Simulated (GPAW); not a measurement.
# TaRu (Pm-3m) in GPAW: equation of state with LDA

Aim: the equation of state of TaRu with LDA.

Program: GPAW 26.7.0. These are calculated values, not measurements. Logs are shortened: lines on timing, memory, paths and dates and some standing lists are left out, and cuts for length are marked. The log counts tension as positive stress, the text compression.

### 1 The structure

The structure is cubic, space group Pm-3m (No. 221). Conventional cell: a = 3.187 Å, b = 3.187 Å, c = 3.187 Å, α = 90.00°, β = 90.00°, γ = 90.00°. Ta (site symmetry m-3m) is surrounded by 8 Ru at 2.76 Å. Around Ru (site symmetry m-3m) lie 8 Ta at 2.76 Å.

### 2 Equation of state, LDA

Contents of run.py:

```python
from ase.eos import EquationOfState
from ase.io import Trajectory, read
from ase.units import GPa
from gpaw import GPAW, PW

atoms = read('POSCAR')

traj = Trajectory('eos.traj', 'w')
volumes, energies = [], []
for x in [0.94, 0.96, 0.98, 1.0, 1.02, 1.04, 1.06]:
    a = atoms.copy()
    a.set_cell(atoms.cell * x**(1 / 3), scale_atoms=True)
    calc = GPAW(mode=PW(600),
                xc='LDA',
                kpts={'size': (8, 8, 8), 'gamma': True},
                occupations={'name': 'methfessel-paxton', 'width': 0.1, 'order': 1},
                nbands=28,
                convergence={'density': 1e-05, 'energy': 1e-05},
                maxiter=150,
                txt=f'eos-{x:.2f}.txt')
    a.calc = calc
    energies.append(a.get_potential_energy(force_consistent=True))
    volumes.append(a.get_volume())
    p = -a.get_stress()[:3].mean() / GPa
    calc.write(f'eos-{x:.2f}.gpw')
    traj.write(a)
    print(f'{x:.2f} {volumes[-1]:10.4f} A^3 {energies[-1]:14.6f} eV {p:9.3f} GPa', flush=True)

v0, e0, B = EquationOfState(volumes, energies, eos='birchmurnaghan').fit()
print(f'V0 = {v0:.4f} A^3, E0 = {e0:.6f} eV, B0 = {B / GPa:.2f} GPa')
```

Contents of POSCAR:

```
TaRu
1.0
    3.1870000000      0.0000000000      0.0000000000
    0.0000000000      3.1870000000      0.0000000000
    0.0000000000      0.0000000000      3.1870000000
Ta Ru
1 1
Direct
    0.5000000000      0.5000000000      0.5000000000
    0.0000000000      0.0000000000      0.0000000000
```

Potentials or basis: the program's PAW data sets (release 1.2.1) made for this functional, pw.

Launch:

```
> OMP_NUM_THREADS=1 python run.py
```

What it wrote:

```text
__  _  _
 | _ |_)|_||  |
 |__||  | ||/\| - 26.7.0

Input parameters:
  mode=PW(ecut=600.0),
  convergence={'density': 1e-05, 'energy': 1e-05},
  kpts=MonkhorstPack(size=(8, 8, 8), gamma=True),
  maxiter=150,
  nbands=28,
  occupations=Occupations(name='methfessel-paxton', width=0.1, order=1),
  xc=XC(name='LDA')

Diagonalizing LCAO Hamiltonian
Converting LCAO to pw mode
   .-------.
  /|       |
 * |       |
 | |  Ta   |
 | .-------.
 |/       /
 Ru------*

Atoms  # Å, Bohr magnetons
|   | symbol |        x |        y |        z |    initial magnetic moments |
|---|--------|----------|----------|----------|-----------------------------|
| 0 |     Ta | 1.560970 | 1.560970 | 1.560970 | ( 0.0000,  0.0000,  0.0000) |
| 1 |     Ru | 0.000000 | 0.000000 | 0.000000 | ( 0.0000,  0.0000,  0.0000) |

Unit cell  # Å
| periodic |        x |        y |        z |  lengths |    angles |
|----------|----------|----------|----------|----------|-----------|
|      yes | 3.121941 | 0.000000 | 0.000000 | 3.121941 | 90.000000 |
|      yes | 0.000000 | 3.121941 | 0.000000 | 3.121941 | 90.000000 |
|      yes | 0.000000 | 0.000000 | 3.121941 | 3.121941 | 90.000000 |

Number of symmetries: 48
Symmetry operations  # r_c * U_cc + t_c -> r_c
|    | kind |            matrix            |
|----|------|------------------------------|
|  0 |  E   |  1, 0, 0,  0, 1, 0,  0, 0, 1 |
|  1 |  σ   |  1, 0, 0,  0, 1, 0,  0, 0,-1 |
|  2 |  σ   |  1, 0, 0,  0, 0, 1,  0, 1, 0 |
|  3 |  C4  |  1, 0, 0,  0, 0, 1,  0,-1, 0 |
|  4 |  C4  |  1, 0, 0,  0, 0,-1,  0, 1, 0 |
|  5 |  σ   |  1, 0, 0,  0, 0,-1,  0,-1, 0 |
|  6 |  σ   |  1, 0, 0,  0,-1, 0,  0, 0, 1 |
|  7 |  C2  |  1, 0, 0,  0,-1, 0,  0, 0,-1 |
|  8 |  σ   |  0, 1, 0,  1, 0, 0,  0, 0, 1 |
|  9 |  C2  |  0, 1, 0,  1, 0, 0,  0, 0,-1 |
| 10 |  C3  |  0, 1, 0,  0, 0, 1,  1, 0, 0 |
| 11 |  S6  |  0, 1, 0,  0, 0, 1, -1, 0, 0 |
| 12 |  S6  |  0, 1, 0,  0, 0,-1,  1, 0, 0 |
| 13 |  C3  |  0, 1, 0,  0, 0,-1, -1, 0, 0 |
| 14 |  C4  |  0, 1, 0, -1, 0, 0,  0, 0, 1 |
| 15 |  S4  |  0, 1, 0, -1, 0, 0,  0, 0,-1 |
| 16 |  C3  |  0, 0, 1,  1, 0, 0,  0, 1, 0 |
| 17 |  S6  |  0, 0, 1,  1, 0, 0,  0,-1, 0 |
| 18 |  σ   |  0, 0, 1,  0, 1, 0,  1, 0, 0 |
| 19 |  C4  |  0, 0, 1,  0, 1, 0, -1, 0, 0 |
| 20 |  C2  |  0, 0, 1,  0,-1, 0,  1, 0, 0 |
| 21 |  S4  |  0, 0, 1,  0,-1, 0, -1, 0, 0 |
| 22 |  S6  |  0, 0, 1, -1, 0, 0,  0, 1, 0 |
| 23 |  C3  |  0, 0, 1, -1, 0, 0,  0,-1, 0 |
| 24 |  S6  |  0, 0,-1,  1, 0, 0,  0, 1, 0 |
| 25 |  C3  |  0, 0,-1,  1, 0, 0,  0,-1, 0 |
| 26 |  C4  |  0, 0,-1,  0, 1, 0,  1, 0, 0 |
| 27 |  σ   |  0, 0,-1,  0, 1, 0, -1, 0, 0 |
| 28 |  S4  |  0, 0,-1,  0,-1, 0,  1, 0, 0 |
| 29 |  C2  |  0, 0,-1,  0,-1, 0, -1, 0, 0 |
| 30 |  C3  |  0, 0,-1, -1, 0, 0,  0, 1, 0 |
| 31 |  S6  |  0, 0,-1, -1, 0, 0,  0,-1, 0 |
| 32 |  C4  |  0,-1, 0,  1, 0, 0,  0, 0, 1 |
| 33 |  S4  |  0,-1, 0,  1, 0, 0,  0, 0,-1 |
| 34 |  S6  |  0,-1, 0,  0, 0, 1,  1, 0, 0 |
| 35 |  C3  |  0,-1, 0,  0, 0, 1, -1, 0, 0 |
| 36 |  C3  |  0,-1, 0,  0, 0,-1,  1, 0, 0 |
| 37 |  S6  |  0,-1, 0,  0, 0,-1, -1, 0, 0 |
| 38 |  σ   |  0,-1, 0, -1, 0, 0,  0, 0, 1 |
| 39 |  C2  |  0,-1, 0, -1, 0, 0,  0, 0,-1 |
| 40 |  σ   | -1, 0, 0,  0, 1, 0,  0, 0, 1 |
| 41 |  C2  | -1, 0, 0,  0, 1, 0,  0, 0,-1 |
| 42 |  C2  | -1, 0, 0,  0, 0, 1,  0, 1, 0 |
| 43 |  S4  | -1, 0, 0,  0, 0, 1,  0,-1, 0 |
| 44 |  S4  | -1, 0, 0,  0, 0,-1,  0, 1, 0 |
| 45 |  C2  | -1, 0, 0,  0, 0,-1,  0,-1, 0 |
| 46 |  C2  | -1, 0, 0,  0,-1, 0,  0, 0, 1 |
| 47 |  i   | -1, 0, 0,  0,-1, 0,  0, 0,-1 |

BZ-sampling:
  Number of BZ points: 512
  Number of IBZ points: 35

  Monkhorst-Pack size: [8, 8, 8]
  Monkhorst-Pack shift: [0.0625, 0.0625, 0.0625]

K-points  # in reciprocal-cell coordinates
|     |                                coordinates |     weight |
|-----|--------------------------------------------|------------|
|   0 | (  0.00000000,   0.00000000,   0.00000000) | 0.00195312 |
|   1 | (  0.12500000,   0.00000000,   0.00000000) | 0.01171875 |
|   2 | (  0.12500000,   0.12500000,   0.00000000) | 0.02343750 |
|   3 | (  0.12500000,   0.12500000,   0.12500000) | 0.01562500 |
|   4 | (  0.25000000,   0.00000000,   0.00000000) | 0.01171875 |
|   5 | (  0.25000000,   0.12500000,   0.00000000) | 0.04687500 |
|   6 | (  0.25000000,   0.12500000,   0.12500000) | 0.04687500 |
|   7 | (  0.25000000,   0.25000000,   0.00000000) | 0.02343750 |
|   8 | (  0.25000000,   0.25000000,   0.12500000) | 0.04687500 |
|   9 | (  0.25000000,   0.25000000,   0.25000000) | 0.01562500 |
| ... |                                            |            |
|  34 | (  0.50000000,   0.50000000,   0.50000000) | 0.00195312 |

Plane wave coefficients: 1064
Cutoff: 600.0 eV

Spin-components: 1 (collinear spins)
Bands:           28
Projectors:      12
Spin-degeneracy: 2
Datatype:        complex128

Parallelization:
  kpt:    1
  domain: 1
  band:   1

Density:
  Valence electrons: 29.0
  Components: 1
  Grid points: [18 18 18]
  Charge: 0.0  # |e|

Potential:
  Grid points: [18 18 18]

species:
  Ta:
    name:    Tantalum
    Z:       73.0
    valence: 13
    core:    60
    charge:  0.0  # [|e|]
    compensation charges:
      type: gauss
      rc: 0.42  # [Å]
      lmax: 2
    cutoffs:
      filter: 2.36  # [Å]
      core: 3.45  # [Å]
    projectors
    | kind |    occ | energy [eV] | rcut [Å] |
    |------|--------|-------------|----------|
    |   5s |  2.000 |     -72.979 |    1.365 |
    |   6s |  2.000 |      -5.599 |    1.365 |
    |   5p |  6.000 |     -39.590 |    1.349 |
    |   6p |  0.000 |      -1.483 |    1.349 |
    |   5d |  3.000 |      -3.794 |    1.307 |
    |    d |        |      23.417 |    1.307 |

    Using partial waves for Ta as LCAO basis

  Ru:
    name:    Ruthenium
    Z:       44.0
    valence: 16
    core:    28
    charge:  0.0  # [|e|]
    compensation charges:
      type: gauss
      rc: 0.39  # [Å]
      lmax: 2
    cutoffs:
      filter: 2.16  # [Å]
      core: 1.30  # [Å]
    projectors
    | kind |    occ | energy [eV] | rcut [Å] |
    |------|--------|-------------|----------|
    |   4s |  2.000 |     -76.385 |    1.281 |
    |   5s |  1.000 |      -4.507 |    1.281 |
    |   4p |  6.000 |     -46.536 |    1.286 |
    |   5p |  0.000 |      -1.033 |    1.286 |
    |   4d |  7.000 |      -5.402 |    1.254 |
    |    d |        |      21.810 |    1.254 |

    Using partial waves for Ru as LCAO basis

Reference energy: -547045.734537  # eV

eigensolver:
  PPCG
  Converge bands: occupied
  niter=2

density mixing:
  MSR1-Mixer
  Pratt-step length: 0.05
  Maximum mixing coefficient: 0.75
  Old densities: 10
  SVD Regularization: 0.005
  Good broyden scale: 1.0
  Trust region scale: 1.0
  Backstep threshold: 4.0
  History deletion threshold: 6.0
  Fourier metric: weight=20.0, sigma=0.015

occupation numbers:
  Methfessel-Paxton:
    width: 0.1000  # eV
    order: 1

poisson solver:
  ecut: 4800.0  # eV

xc functional:
  name: None

convergence criteria:
[... 6 lines left out ...]
|iter     | |      energy | eigst |  dens |
|---------|-|-------------|-------|-------|
|iter:   1| |  -23.818221 | +0.14 |       |
|iter:   2| |  -23.277427 | -2.64 | -1.07 |
|iter:   3| |  -22.593898 | -2.19 | -1.17 |
|iter:   4| |  -22.421427 | -2.51 | -1.49 |
|iter:   5| |  -22.399288 | -3.37 | -1.83 |
|iter:   6| |  -22.399025 | -4.30 | -2.30 |
|iter:   7| |  -22.398839 | -5.38 | -2.79 |
|iter:   8| |  -22.398843c| -7.18 | -3.68 |
|iter:   9| |  -22.398845c| -7.78c| -4.27 |
|iter:  10| |  -22.398845c| -8.52c| -4.95 |
|iter:  11| |  -22.398845c| -9.15c| -5.49c|

Converged in 11 steps
Energy contributions relative to reference atoms: (reference = -547045.734537)

Energy contributions:
  Kinetic:           9.479803
  Coulomb:         -12.934363
  Zero:             -0.480227
  External:          0.000000
  Xc:              -18.462573
  Entropy:          -0.002227
  Spinorbit:         0.000000
  ----------------------------
  Free energy:     -22.399587
  Extrapolated:    -22.398845

dipole moment: (-10.941538, -10.941538, -10.941538)  # |e|*Ang

Fermi level: 13.766
Eigenvalues  # (at kpt = [0.000, 0.000, 0.000])
| band index |      eig [eV] | occ [0-2] |
|------------|---------------|-----------|
|          0 |       -59.306 |     2.000 |
|        ... |               |           |
|          6 |       -21.148 |     2.000 |
|          7 |       -21.148 |     2.000 |
|          8 |         4.720 |     2.000 |
|          9 |         7.492 |     2.000 |
|         10 |         7.492 |     2.000 |
|         11 |        11.266 |     2.000 |
[... 8 lines left out ...]
|         20 |        22.186 |     0.000 |
|         21 |        22.186 |     0.000 |
|        ... |               |           |
|         27 |        34.437 |     0.000 |

No gap
No difference between direct/indirect transitions

Stress tensor  # eV/Ang^3
|        x |        y |        z |
|----------|----------|----------|
| 0.007140 | 0.000000 | 0.000000 |
| 0.000000 | 0.007140 | 0.000000 |
| 0.000000 | 0.000000 | 0.007140 |

# Writing to eos-0.94.gpw (mode='')
```

Run time: 2.4 min. Hardware: 1 thread of Arm Neoverse V1, shared host; peak memory 0.19 GiB.

Results:

| Quantity | Value |
| --- | --- |
| Equilibrium volume | 15.16 Å³/atom (rough: see the caveat) |
| Bulk modulus | 284 GPa (rough) |

Energy against volume, from the lowest point:
| volume (Å³/atom) | energy (meV/atom) |
| --- | --- |
| 15.214 | 0.00 |
| 15.538 | 7.74 |
| 15.861 | 26.17 |
| 16.185 | 54.22 |
| 16.509 | 90.79 |
| 16.833 | 135.02 |
| 17.156 | 186.03 |

Caveat: the minimum lies near or beyond the end of the volumes run; this smearing can pin the Fermi level at a band edge.
